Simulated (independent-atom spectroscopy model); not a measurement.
# Ion backscattering of Al₂ZnSe₄

Material: Al₂ZnSe₄, density 4.378 g/cm³ (from a cell in the Crystallography Open Database). Simulated ion backscattering from a thin film (Rutherford cross sections with L'Ecuyer screening, mean atomic weights, no energy loss or resonances); ideal resolution, and atoms about as light as the ion give no peak.

Input settings:

```yaml
task: "rbs"
elements: ["Al", "Zn", "Se"]
counts: [2, 1, 4]
density: 4.378   # g/cm^3
ion: "He"
ion_energy: 1.5   # MeV
scattering_angle: 170   # deg
```

Conditions: 1.5 MeV ⁴He ions, scattering angle 170°.

| energy (keV) | assignment | relative intensity | kinematic factor | cross section (b/sr) |
| --- | --- | --- | --- | --- |
| 829 | Al | 7.1 | 0.5525 | 0.378 |
| 1176 | Zn | 19.4 | 0.7840 | 2.08 |
| 1226 | Se | 100.0 | 0.8176 | 2.67 |
